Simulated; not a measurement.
# TiPbO3: response to strain, part 2 of 2

TiPbO3 is deformed so: zz strain of +1 %. What stress and forces result, by LAPW, PAW and all-electron datasets made for the crystal?

DFT PBE; a database cell (COD). «Crystal datasets» are all-electron PAW datasets made for this crystal. The steps go on from the part before.

## (5) All-electron PAW on datasets made for the crystal

File input.yaml:

```yaml
crystal:
  lattice:
    - [3.8992, 0.0, 0.0]
    - [0.0, 3.8992, 0.0]
    - [0.0, 0.0, 4.191399]
  atoms:
    - { symbol: Ti, position: [0.5, 0.5, 0.5382] }
    - { symbol: Pb, position: [0.0, 0.0, 0.0] }
    - { symbol: O, position: [0.5, 0.5, 0.113] }
    - { symbol: O, position: [0.5, 0.0, 0.615] }
    - { symbol: O, position: [0.0, 0.5, 0.615] }
kpoints:
  mp_grid: { grid: [9, 9, 8] }
scf:
  occupations: { method: fermi_dirac, width: 0.03 }
hamiltonian:
  xc: pbe
  pseudopotentials: { kind: all_electron, datasets: crystal }
output:
  forces: true
  stress: true
  eigenvalues: true
  efg: { contact_densities: true }
```

The run is started by

```
$ dft run input.yaml --threads 2 --pin off --max-ram 8192MiB --backend cpu --events-out ev --progress --plain --runs-dir out
```

The log of the run:

```text
hamiltonian.pseudopotentials.datasets: crystal makes datasets for this crystal and solves the spheres of its atoms anew in each pass: cutoff 540.0 eV, the density's 2160.0 eV; for an error of 0.50 meV an atom under PBE, 2.5 meV for the cell; an energy difference from a run of another recipe may be off by several times the error for the cell, under r2SCAN by more, where some 0.1 meV an atom stays at smaller errors; O in spheres of 0.831 Å, 6 of its electrons in bands; Ti in spheres of 0.947 Å, 12 of its electrons in bands; Pb in spheres of 1.376 Å, 14 of its electrons in bands
Pb: output.efg is read without spin–orbit coupling, which moves field gradients at and beside such atoms by some per cent and up to a factor of two; PAW files take it under magnetization.noncollinear and magnetization.spin_orbit
Engine: dft
Pseudopotentials: kind: all_electron
Pseudopotential: Ti, paw, valence charge 12, recommended cutoff 540 eV (normal), Koelling and Harmon's equation, gaussian nucleus
Pseudopotential: Pb, paw, valence charge 14, recommended cutoff 540 eV (normal), Koelling and Harmon's equation, gaussian nucleus
Pseudopotential: O, paw, valence charge 6, recommended cutoff 540 eV (normal), Koelling and Harmon's equation, gaussian nucleus
Functional definition: PBE
  parameter kappa = 0.804
  parameter beta = 0.06672455060314922
  exchange = pbe_x(kappa = kappa, mu = beta*pi^2/3)
  correlation = pbe_c(beta = beta)
Crystal: 5 atoms, lattice volume = 63.725 Å³
Basis set: ecut = 540 eV, 1815 PW (Γ), exchange–correlation on 60×60×64 points (8 copies of the dense FFT grid, shifted against one another)
Bands: 27, of which v1, the nominal top of the filled ones, is band 22 counted from 1 (21 counted from 0)
Symmetry: 8 space group operations
Space group: P4mm (ITA 99), of the structure as read, at distance tolerance 4.0e-5 Å
k-points: 75 of 648 (time reversal used)
Non-local potential: Ti, projectors of the file, l = 0: 2, l = 1: 2, l = 2: 2
Non-local potential: Pb, projectors of the file, l = 0: 1, l = 1: 1, l = 2: 2
Non-local potential: O, projectors of the file, l = 0: 1, l = 1: 2
PAW form: soft (Blöchl's): semilocal exchange-correlation on the pseudo side does not see the compensation charge
PAW one-centre angular grid: Ti, 590 points (default); XC on its mesh's 1827 points in the sphere
PAW one-centre angular grid: Pb, 590 points (default); XC on its mesh's 1809 points in the sphere
PAW one-centre angular grid: O, 110 points (default); XC on its mesh's 1883 points in the sphere
Initial density: superposition of atomic densities (neutral atoms: chi_scale 0, normalization atom)
Initial wavefunctions: pseudopotential atomic-orbital guess
Functional: x = pbe(κ = 0.804, μ = 0.2195149727645171), c = pbe(β = 0.06672455060314922)
iter 1 solved again at ethr=6.25e-2 eV; its pass at ethr=1.00e-1 eV (dr2=2.75e1 eV) is discarded
SCF iter   1: F=—  HF=-597455.776298 eV  |F-HF|=—  |Δ(HF+E_count)|=         —  Δρ=2.09e-1  dr2=2.77e1  ethr=6.25e-2  ⟨swp⟩=2.0  Hψ=9472  notcnv=0
preconditioner: auto → Resta (q_TF=auto, 2.565 Å⁻¹)  ε∞=5.0  [insulator: Δε(μ)=3.949 eV  Ē_g=13.955 eV  σ=0.030 eV  W_gap=1.00  n_scr=18 (ndim 8)  ℏωp=27.9 eV  f_vac=0.000  D(μ)=0.00/eV (n_scr^D=0)  ε∞_Penn≈5.0]
SCF iter   2: F=—  HF=-597449.958796 eV  |F-HF|=—  |Δ(HF+E_count)|=    5.82e0  Δρ=1.01e-1  dr2=5.22e0  ethr=6.25e-2  ⟨swp⟩=4.5  Hψ=5451  notcnv=0  defer=4
SCF iter   3: F=—  HF=-597449.372716 eV  |F-HF|=—  |Δ(HF+E_count)|=   5.86e-1  Δρ=3.45e-2  dr2=8.46e-1  ethr=1.19e-2  ⟨swp⟩=3.8  Hψ=4597  notcnv=0  defer=5
SCF iter   4: F=—  HF=-597449.201372 eV  |F-HF|=—  |Δ(HF+E_count)|=   1.71e-1  Δρ=2.34e-2  dr2=3.53e-1  ethr=1.92e-3  ⟨swp⟩=3.9  Hψ=4988  notcnv=0  defer=5
SCF iter   5: F=—  HF=-597449.152190 eV  |F-HF|=—  |Δ(HF+E_count)|=   4.92e-2  Δρ=7.76e-3  dr2=4.42e-2  ethr=8.02e-4  ⟨swp⟩=4.1  Hψ=5180  notcnv=0  defer=21
iter 6 solved again at ethr=7.04e-6 eV; its pass at ethr=1.00e-4 eV (dr2=3.10e-3 eV) is discarded
SCF iter   6: F=—  HF=-597449.148344 eV  |F-HF|=—  |Δ(HF+E_count)|=   3.85e-3  Δρ=2.20e-3  dr2=2.93e-3  ethr=7.04e-6  ⟨swp⟩=4.1  Hψ=9596  notcnv=0  defer=71
SCF iter   7: F=—  HF=-597449.148639 eV  |F-HF|=—  |Δ(HF+E_count)|=   2.95e-4  Δρ=1.84e-3  dr2=1.91e-3  ethr=6.66e-6  ⟨swp⟩=4.3  Hψ=4980  notcnv=0  defer=10
SCF iter   8: F=—  HF=-597449.148603 eV  |F-HF|=—  |Δ(HF+E_count)|=   3.56e-5  Δρ=7.32e-4  dr2=3.70e-4  ethr=4.35e-6  ⟨swp⟩=3.8  Hψ=4477  notcnv=0  defer=37
SCF iter   9: F=—  HF=-597449.148562 eV  |F-HF|=—  |Δ(HF+E_count)|=   4.19e-5  Δρ=1.45e-4  dr2=1.29e-5  ethr=8.41e-7  ⟨swp⟩=4.2  Hψ=4951  notcnv=0  defer=8
SCF iter  10: F=—  HF=-597449.148750 eV  |F-HF|=—  |Δ(HF+E_count)|=   1.88e-4  Δρ=4.13e-5  dr2=1.16e-6  ethr=2.92e-8  ⟨swp⟩=3.6  Hψ=4801  notcnv=0  defer=23
SCF iter  11: F=-597449.148750 eV  HF=-597449.148750 eV  |F-HF|=8.96e-9  |Δ(HF+E_count)|=   2.96e-8  Δρ=9.11e-6  dr2=6.92e-8  ethr=2.63e-9  ⟨swp⟩=4.0  Hψ=4681  notcnv=0  defer=10
SCF 1 converged in 11 iterations: F = -597449.148746 eV  dr2 = 6.92e-8
  Residual-converged pass: ⟨swp⟩=4.4  Hψ=6063  notcnv=0  max |occ|·‖R‖ = 6.7e-6 eV (tolerance 6.7e-6 eV)  dr2=6.76e-8  dr2_onsite=4.55e-8  max |Δocc| = 1.1e-18
SCF converged after 11 iterations
Free energy (F): -597449.148746 eV
Harris-Foulkes:  -597449.148746 eV  (|F-HF|=8.96e-9)
Internal energy: -597449.148746 eV  (E = F + TS)
E sigma→0 (E₀):  -597449.148746 eV
Past the cutoff: the bands carry plane waves up to 1.75 times it, of which those up to 1.5 times it add -0.000111 eV an atom, each by itself; the spheres take 0.000119 eV an atom off the energy for waves past 1.75 times it
By the cutoff:   a pressure is off by up to 0.006 GPa (1.2 times the spheres' own share and the shells' term, over an atom's volume, and 0.004 GPa: a bound that held against runs at twice the plane waves)
Past the cutoffs: a stress includes 0.0012 GPa for waves and charges beyond them, in addition to the slope of what the spheres take
In the spheres:  the bands' charges fall short by 2.4e-7 e at most (sound up to 1e-3)
Fermi energy:    13.452854 eV
--- Per-component energies (eV) ---
  The terms above E_closure are by the made datasets' own strengths, without shells solved beside the bands.
--- Forces (eV/Å), atoms counted from 1 ---
  atom   1  Ti    -0.00000000     0.00000000    -0.20900380
  atom   2  Pb     0.00000000     0.00000000     0.05268905
  atom   3  O      0.00000000     0.00000000     0.06529397
  atom   4  O      0.00000000     0.00000000     0.04542612
  atom   5  O     -0.00000000    -0.00000000     0.04542612
  max |Σ_I F_I| component: 1.69e-4 eV/Å
--- Stress (GPa, compression-positive) ---
        3.534366      -0.000000       0.000000
       -0.000000       3.534366      -0.000000
        0.000000      -0.000000       3.330344
  P = ⅓ Tr σ = 3.4664 GPa (34.664 kbar)
--- PAW observables at the nuclei: V_zz in 10²¹ V/m², potentials from the cell's mean, atoms counted from 1 ---
  atom   1  Ti V_zz =    +1.814329   η = 0.0000   by run symmetry: allowed
            electrostatic potential = -2530.119799 V   contact ρ = 56839.626883 e/Å³
  atom   2  Pb V_zz =    -3.780361   η = 0.0000   by run symmetry: allowed
            electrostatic potential = -17480.515113 V   contact ρ = 16521663.052805 e/Å³
  atom   3  O  V_zz =    -0.590766   η = 0.0000   by run symmetry: allowed
            electrostatic potential = -627.766895 V   contact ρ = 2159.707691 e/Å³
  atom   4  O  V_zz =    +1.233242   η = 0.5378   by run symmetry: allowed
            electrostatic potential = -627.808553 V   contact ρ = 2158.556236 e/Å³
  atom   5  O  V_zz =    +1.233242   η = 0.5378   by run symmetry: allowed
            electrostatic potential = -627.808553 V   contact ρ = 2158.556236 e/Å³
--- Band table (eV; the first three rows and the last of 75) ---
  k-point 0: bands = ["-44.1363", "-20.4931", "-20.3808", "-20.3808", "-5.4349", "-4.4344", "-4.2126", "-2.9130", "-2.9130", "-2.8801", "-2.8048", "-2.7016", "6.4866", "8.7340", "8.7340", "9.1381", "10.3918", "10.3918", "10.7760", "10.8305", "11.2869", "11.2869", "14.3883", "15.4357"]
  k-point 1: bands = ["-44.1363", "-20.4974", "-20.3807", "-20.3807", "-5.3896", "-4.4223", "-4.2018", "-2.9163", "-2.9163", "-2.8798", "-2.8033", "-2.7165", "6.2485", "8.7443", "8.7443", "9.3202", "10.3421", "10.3421", "10.7410", "10.7552", "11.3118", "11.3118", "14.3881", "15.5474"]
  k-point 2: bands = ["-44.1361", "-20.5078", "-20.3803", "-20.3803", "-5.2763", "-4.3923", "-4.1778", "-2.9241", "-2.9241", "-2.8792", "-2.8000", "-2.7533", "5.8030", "8.7645", "8.7645", "9.2603", "10.2446", "10.2446", "10.7061", "11.0285", "11.3607", "11.3607", "14.3875", "15.8194"]
  k-point 74: bands = ["-44.1329", "-20.5155", "-20.4424", "-20.4424", "-4.3811", "-4.3600", "-4.1864", "-2.8602", "-2.8468", "-2.6154", "-2.5188", "-2.5123", "5.7391", "7.4235", "7.5137", "7.7751", "8.4492", "8.6582", "8.7928", "11.8552", "11.8732", "12.0669", "15.9829", "16.0076"]
```

Run time: 43 s. Hardware: 2 threads of Arm Neoverse V2, shared host; peak memory 1.4 GiB.

This run gives: pressure 3.47 GPa; gap on the k mesh 1.85 eV; largest force 0.209 eV/Å; Vzz Ti1 1.81 (η = 0.00), Pb2 -3.78 (η = 0.00), O3 -0.59 (η = 0.00), O4 1.23 (η = 0.54) (10²¹ V/m²).

## (6) Side by side

Stress (GPa, compression positive):

```csv
method,xx,yy,zz,yz,xz,xy
LAPW,3.53,3.53,3.33,0.00,0.00,0.00
PAW,3.53,3.53,3.37,0.00,0.00,0.00
crystal datasets,3.53,3.53,3.33,0.00,0.00,0.00
```

Forces (eV/Å):

```csv
atom,LAPW x,LAPW y,LAPW z,PAW x,PAW y,PAW z,crystal datasets x,crystal datasets y,crystal datasets z
Ti1,0.000,0.000,-0.209,0.000,0.000,-0.202,0.000,0.000,-0.209
Pb2,0.000,0.000,0.053,0.000,0.000,0.051,0.000,0.000,0.053
O3,0.000,0.000,0.066,0.000,0.000,0.059,0.000,0.000,0.065
O4,0.000,0.000,0.046,0.000,0.000,0.046,0.000,0.000,0.045
O5,0.000,0.000,0.046,0.000,0.000,0.046,0.000,0.000,0.045
```

```
          method  pressure (GPa)  gap on the k mesh (eV)  largest force (eV/Å)  Vzz Ti1 (10²¹ V/m²)  Vzz Pb2 (10²¹ V/m²)  Vzz O3 (10²¹ V/m²)  SCF cycles, all passes
            LAPW            3.47                    1.85                 0.209                    –                    –                   –                      11
             PAW            3.47                    1.85                 0.202                 2.04                -3.78               -0.54                       6
crystal datasets            3.47                    1.85                 0.209                 1.81                -3.78               -0.59                      11
```

## (7) What came out

What follows sums up all 2 parts.

```
                                 quantity                                           value
                                 pressure  LAPW 3.47, PAW 3.47, crystal datasets 3.47 GPa
largest shear or deviatoric stress (LAPW)                                        0.14 GPa
```

**Reading.** The largest part of the stress beyond the pressure is 0.14 GPa in size, in the zz component; the atoms are carried along and not relaxed. No run of the undeformed cell stands beside it, so the pressure holds what the given cell had before the change. PAW: stress within 0.05 GPa of LAPW, forces within 7 meV/Å. Crystal datasets: stress within 0.01 GPa of LAPW, forces within 1 meV/Å. Spin-orbit coupling is left out, though the cell holds Pb; in elements this heavy it can shift bands and gaps by tenths of an eV.

The gaps are Kohn-Sham values of a semilocal functional, not quasiparticle or optical gaps. Such gaps usually fall short of the measured ones; spin-orbit coupling, left out here, narrows gaps with Pb, so the two errors partly cancel.
